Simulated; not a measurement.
**AlGaN2: a line through a two-coordinate scan**

Aim: follow the energy of AlGaN2 (P-4m2, No. 115; 4 atoms in the cell) along one coordinate, strain +e along z and -e/2 along x and y, with the other held at amplitude of mode 4 (252 cm⁻¹) = −0.060 Å.

Program: an electronic-structure code. Level of theory: DFT PBEsol, scalar-relativistic, plane waves, PAW. These are calculated values, not measurements.

9 further runs of the same task are left out: 9 set aside as unsound or not needed.

**1. The structure to begin with**

It takes space group P-4m2 (No. 115, tetragonal). Conventional cell: a = 3.143 Å, b = 3.143 Å, c = 4.423 Å, α = 90.00°, β = 90.00°, γ = 90.00°. Al (site symmetry -4m2) has 4 N at 1.90 Å as nearest neighbours. Ga (site symmetry -4m2) has 4 N at 1.95 Å as nearest neighbours. N (site symmetry 2mm) is surrounded by 2 Al at 1.90 Å and 2 Ga at 1.95 Å.

Structure file:

```
Al Ga N
1.0
     3.14265    0.00000    0.00000
     0.00000    3.14265    0.00000
     0.00000    0.00000    4.42291
Al Ga N
1 1 2
Direct
  0.50000 0.50000 0.50000
  0.00000 0.00000 0.00000
  0.50000 0.00000 0.73965
  0.00000 0.50000 0.26035
```

It goes back to an entry of the Materials Project, which need not be the stable form.

This cell was relaxed beforehand with the same method: volume 10.92 Å³/atom, gap on the mesh 2.78 eV.

**2. Plan of the line**

The energy is mapped over a normal mode and a strain (zone-centre modes of the cell shown) (x along [1 0 0], y along [0 1 0], z along [0 0 1] of the conventional cell).

- amplitude of mode 4 (252 cm⁻¹), largest displacement in the unstrained cell: 11 values from −0.149 to 0.149 Å
- strain +e along z and -e/2 along x and y: 7 values from −7.00 to 7.00 %

Nothing else is relaxed (the pattern is fixed in fractional coordinates). Energies count from the relaxed high-symmetry cell. Points are written as (first, second).

The modes come from a phonon run on the reference cell, made beforehand.

Displacement patterns for an amplitude of 1 (Å):

| atom | x1 | y1 | z1 |
| --- | --- | --- | --- |
| Al1 | 1.000 | 0.000 | 0.000 |
| Ga2 | -0.540 | 0.000 | 0.000 |
| N3 | -0.100 | 0.000 | 0.000 |
| N4 | 0.863 | 0.000 | 0.000 |

**3. Grid point (−0.060 Å, −4.67 %)**

input.yaml

```yaml
crystal:
  lattice:
    - [3.2160343142, 0.0, 0.0]
    - [0.0, 3.2160343142, 0.0]
    - [0.0, 0.0, 4.2163645955]
  atoms:
    - { symbol: Al, position: [0.4810351339, 0.5, 0.5] }
    - { symbol: Ga, position: [0.0102439277, 0.0, 0.0] }
    - { symbol: "N", position: [0.5019005042, 0.0, 0.7396491362] }
    - { symbol: "N", position: [-0.0163601393, 0.5, 0.2603508638] }
basis:
  ecutwfc: 520.0
kpoints:
  mp_grid: { grid: [8, 8, 6] }
hamiltonian:
  xc: pbesol
scf:
  occupations: { method: gaussian, width: 0.05 }
output:
  forces: true
  stress: true
  eigenvalues: true
```

Launch:

```console
$ dft run input.yaml --threads 1 --pin off --max-ram 2048MiB --backend cpu --events-out ev --progress --plain --runs-dir out
```

The log of the run (excerpt; [...] marks lines left out):

```text
Warning: RAYON_NUM_THREADS=1 ignored (pool sized by the plan → 1); use --threads N
[...]
Pseudopotentials: kind: paw
Pseudopotential: Al, paw, valence charge 3, recommended cutoff 420 eV (normal), Al.paw
Pseudopotential: Ga, paw, valence charge 13, recommended cutoff 420 eV (normal), Ga.paw
Pseudopotential: N, paw, valence charge 5, recommended cutoff 420 eV (normal), N.paw
Functional definition: PBEsol
[...]
Crystal: 4 atoms, lattice volume = 43.609 Å³
Basis set: ecut = 520 eV, 1171 PW (Γ), exchange–correlation on 48×48×64 points (8 copies of the dense FFT grid, shifted against one another)
Bands: 17, of which v1, the nominal top of the filled ones, is band 13 counted from 1 (12 counted from 0)
Symmetry: 2 space group operations
Space group: Pm (ITA 6), of the structure as read, at distance tolerance 3.5e-5 Å
k-points: 130 of 384 (time reversal used)
[...]
SCF iter   1: F=—  HF=-5028.693638 eV  |F-HF|=—  |Δ(HF+E_count)|=         —  Δρ=1.12e-2  dr2=5.57e-2  ethr=1.77e-3  ⟨swp⟩=5.3  Hψ=11138  notcnv=0
[...]
SCF iter   6: F=-5028.677763 eV  HF=-5028.677763 eV  |F-HF|=6.62e-10  |Δ(HF+E_count)|=   5.63e-9  Δρ=5.09e-6  dr2=7.40e-9  ethr=3.85e-10  ⟨swp⟩=5.0  Hψ=10322  notcnv=0
[...]
SCF converged after 6 iterations
Free energy (F): -5028.677763 eV
[...]
E sigma→0 (E₀):  -5028.677763 eV
Fermi energy:    9.677790 eV
[...]
--- Forces (eV/Å), atoms counted from 1 ---
  atom   1  Al     0.41399662     0.00000000     0.01102526
  atom   2  Ga    -0.57750495     0.00000000     0.03684976
  atom   3  N     -0.02583278     0.00000000    -0.14606833
  atom   4  N      0.18934036     0.00000000     0.09819484
[...]
--- Stress (GPa, compression-positive) ---
       -2.754508       0.000000      -0.866468
        0.000000      -2.735532       0.000000
       -0.866453       0.000000       4.879249
  P = ⅓ Tr σ = -0.2036 GPa (-2.036 kbar)
--- Band table (eV; the first three rows and the last of 130) ---
  k-point 0: bands = ["-7.1754", "-5.7365", "-4.7267", "-4.7265", "-4.6798", "-4.5020", "-3.1134", "3.2560", "5.6146", "5.6195", "8.2222", "8.2417", "8.2811", "11.0745", "11.5512", "15.0429", "19.5473"]
[...]
```

Run time: 8.8 s. Hardware: 1 thread of Arm Neoverse V2, shared host; peak memory 0.41 GiB.

On the map this point reads 78 meV.

**4. The run at (−0.060 Å, −2.33 %)**

input.yaml, as its differences from that of step 3:

```diff
@@ -2,5 +2,5 @@
   lattice:
-    - [3.2160343142, 0.0, 0.0]
-    - [0.0, 3.2160343142, 0.0]
-    - [0.0, 0.0, 4.2163645955]
+    - [3.1792652699, 0.0, 0.0]
+    - [0.0, 3.1792652699, 0.0]
+    - [0.0, 0.0, 4.3198607998]
   atoms:
```

Launch:

```console
$ dft run input.yaml --threads 1 --pin off --max-ram 2048MiB --backend cpu --events-out ev --progress --plain --runs-dir out
```

The log of the run (excerpt; [...] marks lines left out):

```text
Warning: RAYON_NUM_THREADS=1 ignored (pool sized by the plan → 1); use --threads N
[...]
[... 5 set-up lines as earlier in the session ...]
[...]
Crystal: 4 atoms, lattice volume = 43.664 Å³
Basis set: ecut = 520 eV, 1181 PW (Γ), exchange–correlation on 48×48×72 points (8 copies of the dense FFT grid, shifted against one another)
Bands: 17, of which v1, the nominal top of the filled ones, is band 13 counted from 1 (12 counted from 0)
[... 2 set-up lines as earlier in the session ...]
k-points: 130 of 384 (time reversal used)
[...]
SCF iter   6: F=-5028.716730 eV  HF=-5028.716730 eV  |F-HF|=1.55e-9  |Δ(HF+E_count)|=   6.08e-9  Δρ=4.84e-6  dr2=7.60e-9  ethr=3.85e-10  ⟨swp⟩=5.0  Hψ=10342  notcnv=0
[...]
SCF converged after 6 iterations
Free energy (F): -5028.716730 eV
[...]
E sigma→0 (E₀):  -5028.716730 eV
Fermi energy:    9.656306 eV
[...]
--- Forces (eV/Å), atoms counted from 1 ---
  atom   1  Al     0.39407675     0.00000000     0.01123145
  atom   2  Ga    -0.55063138     0.00000000     0.03615704
  atom   3  N     -0.02235153     0.00000000    -0.08504321
  atom   4  N      0.17890587     0.00000000     0.03765600
[...]
--- Stress (GPa, compression-positive) ---
       -1.538867       0.000000      -0.798078
        0.000000      -1.523676       0.000000
       -0.798062       0.000000       2.753540
  P = ⅓ Tr σ = -0.1030 GPa (-1.030 kbar)
--- Band table (eV; the first three rows and the last of 130) ---
  k-point 0: bands = ["-7.1899", "-5.7628", "-4.7341", "-4.7338", "-4.6875", "-4.5188", "-3.2489", "2.9818", "5.7724", "5.7771", "8.1691", "8.2409", "8.2562", "11.0565", "11.6175", "15.4048", "19.5059"]
[...]
```

It took 9.2 s on 1 thread of Arm Neoverse V2, shared host; peak memory 0.42 GiB.

Energy on the map's scale: 39 meV.

**5. The run at (−0.060 Å, 0.00 %)**

input.yaml, as its differences from that of step 4:

```diff
@@ -2,5 +2,5 @@
   lattice:
-    - [3.1792652699, 0.0, 0.0]
-    - [0.0, 3.1792652699, 0.0]
-    - [0.0, 0.0, 4.3198607998]
+    - [3.1426533583, 0.0, 0.0]
+    - [0.0, 3.1426533583, 0.0]
+    - [0.0, 0.0, 4.4229147126]
   atoms:
```

Launch:

```console
$ dft run input.yaml --threads 1 --pin off --max-ram 2048MiB --backend cpu --events-out ev --progress --plain --runs-dir out
```

The log of the run (excerpt; [...] marks lines left out):

```text
Warning: RAYON_NUM_THREADS=1 ignored (pool sized by the plan → 1); use --threads N
[...]
[... 5 set-up lines as earlier in the session ...]
[...]
Crystal: 4 atoms, lattice volume = 43.682 Å³
Basis set: ecut = 520 eV, 1181 PW (Γ), exchange–correlation on 48×48×72 points (8 copies of the dense FFT grid, shifted against one another)
Bands: 17, of which v1, the nominal top of the filled ones, is band 13 counted from 1 (12 counted from 0)
[... 2 set-up lines as earlier in the session ...]
k-points: 130 of 384 (time reversal used)
[...]
SCF iter   6: F=-5028.731706 eV  HF=-5028.731706 eV  |F-HF|=2.88e-9  |Δ(HF+E_count)|=   7.55e-9  Δρ=4.62e-6  dr2=8.09e-9  ethr=3.85e-10  ⟨swp⟩=5.0  Hψ=10392  notcnv=0
[...]
SCF converged after 6 iterations
Free energy (F): -5028.731706 eV
[...]
E sigma→0 (E₀):  -5028.731706 eV
Fermi energy:    9.671673 eV
[...]
--- Forces (eV/Å), atoms counted from 1 ---
  atom   1  Al     0.37414825     0.00000000     0.01142231
  atom   2  Ga    -0.52324946     0.00000000     0.03535011
  atom   3  N     -0.01984786     0.00000000    -0.02494692
  atom   4  N      0.16894938     0.00000000    -0.02182434
[...]
--- Stress (GPa, compression-positive) ---
       -0.136956       0.000000      -0.725215
        0.000000      -0.124318       0.000000
       -0.725199       0.000000       0.145953
  P = ⅓ Tr σ = -0.0384 GPa (-0.384 kbar)
--- Band table (eV; the first three rows and the last of 130) ---
  k-point 0: bands = ["-7.1948", "-5.7795", "-4.7321", "-4.7317", "-4.6872", "-4.5280", "-3.3722", "2.7267", "5.9463", "5.9507", "8.0701", "8.2763", "8.2917", "11.0516", "11.7191", "15.7752", "19.4556"]
[...]
```

Run time: 9.3 s. Hardware: 1 thread of Arm Neoverse V2, shared host; peak memory 0.42 GiB.

Energy on the map's scale: 24 meV.

**6. Point (−0.060 Å, 2.33 %)**

input.yaml, as its differences from that of step 5:

```diff
@@ -2,5 +2,5 @@
   lattice:
-    - [3.1426533583, 0.0, 0.0]
-    - [0.0, 3.1426533583, 0.0]
-    - [0.0, 0.0, 4.4229147126]
+    - [3.1060414467, 0.0, 0.0]
+    - [0.0, 3.1060414467, 0.0]
+    - [0.0, 0.0, 4.5259686254]
   atoms:
```

Launch:

```console
$ dft run input.yaml --threads 1 --pin off --max-ram 2048MiB --backend cpu --events-out ev --progress --plain --runs-dir out
```

The log of the run (excerpt; [...] marks lines left out):

```text
[...]
SCF converged after 6 iterations
Free energy (F): -5028.718837 eV
[...]
E sigma→0 (E₀):  -5028.718837 eV
Fermi energy:    9.703292 eV
[...]
--- Forces (eV/Å), atoms counted from 1 ---
  atom   1  Al     0.35423643     0.00000000     0.01159273
  atom   2  Ga    -0.49557325     0.00000000     0.03442845
  atom   3  N     -0.01808002     0.00000000     0.03287710
  atom   4  N      0.15941812     0.00000000    -0.07889739
[...]
--- Stress (GPa, compression-positive) ---
        1.496411       0.000000      -0.648405
        0.000000       1.507603       0.000000
       -0.648388       0.000000      -2.993165
  P = ⅓ Tr σ = 0.0036 GPa (0.036 kbar)
--- Band table (eV; the first three rows and the last of 130) ---
  k-point 0: bands = ["-7.1902", "-5.7873", "-4.7220", "-4.7213", "-4.6803", "-4.5308", "-3.4842", "2.4880", "6.1373", "6.1415", "7.9763", "8.3341", "8.3489", "11.0577", "11.8541", "16.1556", "19.4318"]
[...]
```

Run time: 9.3 s. Hardware: 1 thread of Arm Neoverse V2, shared host; peak memory 0.41 GiB.

Energy on the map's scale: 37 meV.

**7. The run at (−0.060 Å, 4.67 %)**

input.yaml, as its differences from that of step 6:

```diff
@@ -2,5 +2,5 @@
   lattice:
-    - [3.1060414467, 0.0, 0.0]
-    - [0.0, 3.1060414467, 0.0]
-    - [0.0, 0.0, 4.5259686254]
+    - [3.0692724024, 0.0, 0.0]
+    - [0.0, 3.0692724024, 0.0]
+    - [0.0, 0.0, 4.6294648297]
   atoms:
@@ -22 +22,5 @@
   eigenvalues: true
+  write_density: true
+  write_potential: true
+  elf: true
+  volumetric_format: npy
```

Launch:

```console
$ dft run input.yaml --threads 1 --pin off --max-ram 2048MiB --backend cpu --events-out ev --progress --plain --runs-dir out
```

The log of the run (excerpt; [...] marks lines left out):

```text
[...]
SCF converged after 6 iterations
Free energy (F): -5028.673511 eV
[...]
E sigma→0 (E₀):  -5028.673511 eV
Fermi energy:    9.750138 eV
[...]
--- Forces (eV/Å), atoms counted from 1 ---
  atom   1  Al     0.33435566     0.00000000     0.01173711
  atom   2  Ga    -0.46779425     0.00000000     0.03339191
  atom   3  N     -0.01682819     0.00000000     0.08709619
  atom   4  N      0.15026769     0.00000000    -0.13222404
[...]
--- Stress (GPa, compression-positive) ---
        3.406479       0.000000      -0.568116
        0.000000       3.417183       0.000000
       -0.568099       0.000000      -6.707558
  P = ⅓ Tr σ = 0.0387 GPa (0.387 kbar)
--- Band table (eV; the first three rows and the last of 130) ---
  k-point 0: bands = ["-7.1759", "-5.7868", "-4.7048", "-4.7039", "-4.6680", "-4.5284", "-3.5854", "2.2636", "6.3469", "6.3509", "7.8861", "8.4145", "8.4287", "11.0715", "12.0215", "16.5474", "19.4253"]
[...]
```

Wall time 13 s (1 thread of Arm Neoverse V2, shared host); peak memory 0.41 GiB.

Density in a lattice plane of the grid's cell (edges 3.07 and 4.63 Å, at 0.000 of the third edge), which holds Ga and N.

Ten even steps from ' ' (0.04 e/Å³) to '@' (52.12 e/Å³):
```
++==..                      ..--
....                            
                                
                                
                                
                                
                                
                                
                                
                                
                                
                                
                                
                                
                                
                                
                                
....                            
++==..                      ..--
@@##::                      ..++
```
Columns run along the first of these edges and rows up along the second, over one cell in 16 and 20 even steps from the bottom left corner. Atoms in the plane (fractional): Ga at (0.01, 0.00), N at (0.50, 0.74).

ELF in the same plane.

Ten even steps from ' ' (0.01) to '@' (0.83):
```
      ..::--++######**==::..    
    ..::==**%%@@@@@@%%##==::..  
..::::--**@@@@@@%%%%@@@@##==::::
::::--++%%@@%%++--++%%@@@@**--::
..::==##@@@@**..  ..**@@@@##==::
....--**%%@@##--..--##@@@@##==..
  ..::++%%@@@@%%####@@@@%%**--..
    ..==**%%@@@@@@@@@@%%**==..  
    ..::==##%%@@@@@@%%**==::    
      ..::==**######**==::      
        ..::--======::..        
            ..........          
                                
........                  ......
............            ........
::::::::......        ....::::::
..::::::::....      ....::::::::
    ..::::::............::::..  
      ..::::::::::::::::::..    
==    ..::::--======--::::..    
```
Columns run along the first of these edges and rows up along the second, over one cell in 16 and 20 even steps from the bottom left corner. Atoms in the plane (fractional): Ga at (0.01, 0.00), N at (0.50, 0.74).

Both are smooth fields of the valence electrons: close to the nuclei they are not physical.

Maxima of ELF outside the ion cores: 0.90 on the N–Al line, 0.8 Å from N; 0.83 in the shell around N, 0.7 Å from N.

On the map this point reads 82 meV.

**8. Grid point (−0.060 Å, 7.00 %)**

input.yaml, as its differences from that of step 7:

```diff
@@ -2,5 +2,5 @@
   lattice:
-    - [3.0692724024, 0.0, 0.0]
-    - [0.0, 3.0692724024, 0.0]
-    - [0.0, 0.0, 4.6294648297]
+    - [3.0326604908, 0.0, 0.0]
+    - [0.0, 3.0326604908, 0.0]
+    - [0.0, 0.0, 4.7325187425]
   atoms:
@@ -22,5 +22 @@
   eigenvalues: true
-  write_density: true
-  write_potential: true
-  elf: true
-  volumetric_format: npy
```

Launch:

```console
$ dft run input.yaml --threads 1 --pin off --max-ram 2048MiB --backend cpu --events-out ev --progress --plain --runs-dir out
```

The log of the run (excerpt; [...] marks lines left out):

```text
Warning: RAYON_NUM_THREADS=1 ignored (pool sized by the plan → 1); use --threads N
[...]
[... 5 set-up lines as earlier in the session ...]
[...]
Crystal: 4 atoms, lattice volume = 43.525 Å³
Basis set: ecut = 520 eV, 1193 PW (Γ), exchange–correlation on 48×48×72 points (8 copies of the dense FFT grid, shifted against one another)
Bands: 17, of which v1, the nominal top of the filled ones, is band 13 counted from 1 (12 counted from 0)
[... 2 set-up lines as earlier in the session ...]
k-points: 130 of 384 (time reversal used)
[...]
SCF iter   6: F=-5028.591596 eV  HF=-5028.591596 eV  |F-HF|=2.57e-10  |Δ(HF+E_count)|=   1.24e-8  Δρ=2.45e-6  dr2=1.83e-9  ethr=3.85e-10  ⟨swp⟩=5.0  Hψ=9757  notcnv=0
[...]
SCF converged after 6 iterations
Free energy (F): -5028.591596 eV
[...]
E sigma→0 (E₀):  -5028.591596 eV
Fermi energy:    9.810202 eV
[...]
--- Forces (eV/Å), atoms counted from 1 ---
  atom   1  Al     0.31475202     0.00000000     0.01184926
  atom   2  Ga    -0.44041908     0.00000000     0.03225530
  atom   3  N     -0.01590485     0.00000000     0.13587187
  atom   4  N      0.14157361     0.00000000    -0.17997566
[...]
--- Stress (GPa, compression-positive) ---
        5.611224       0.000000      -0.485917
        0.000000       5.622306       0.000000
       -0.485899       0.000000     -10.979487
  P = ⅓ Tr σ = 0.0847 GPa (0.847 kbar)
--- Band table (eV; the first three rows and the last of 130) ---
  k-point 0: bands = ["-7.1522", "-5.7783", "-4.6821", "-4.6808", "-4.6516", "-4.5216", "-3.6756", "2.0544", "6.5736", "6.5775", "7.7988", "8.5174", "8.5309", "11.0893", "12.2186", "16.9464", "19.4095"]
[...]
```

Wall time 9 s (1 thread of Arm Neoverse V2, shared host); peak memory 0.41 GiB.

On the map this point reads 164 meV.

**9. Results**

| strain +e along z and -e/2 along x and y (%) | step | energy (meV) | slope (meV per %) | pressure (GPa) | band gap on the k-mesh (eV) | largest force on an atom (eV/Å) |
| --- | --- | --- | --- | --- | --- | --- |
| −7.00 | – | 137 | −29 | −0.35 | 2.71 | 0.604 |
| −4.67 | 3 | 78 | −21 | −0.20 | 2.79 | 0.579 |
| −2.33 | 4 | 39 | −12 | −0.10 | 2.80 | 0.552 |
| 0.00 | 5 | 24 | −1 | −0.04 | 2.76 | 0.524 |
| 2.33 | 6 | 37 | 12 | 0.00 | 2.71 | 0.497 |
| 4.67 | 7 | 82 | 27 | 0.04 | 2.64 | 0.469 |
| 7.00 | 8 | 164 | 44 | 0.09 | 2.56 | 0.442 |

Energies count from the relaxed high-symmetry cell. Rows without a step come from runs not printed here or follow by symmetry. Slopes come from the forces (and the stress, where the cell changes), not from differences of energies.

What this shows: The lowest point of the line is at 0.00 %, 24 meV from the zero. A fit to energies and slopes at the lowest point and its two neighbours puts the minimum at 0.151 %, with a curvature of about 5.2 meV per %². The highest point computed, at 7.00 %, lies 140 meV above the lowest. This is one cut through a surface in two coordinates; the map's lowest point lies off it.

The gaps are Kohn-Sham values of a semilocal functional, not quasiparticle or optical gaps. Such gaps usually fall short of the measured ones.
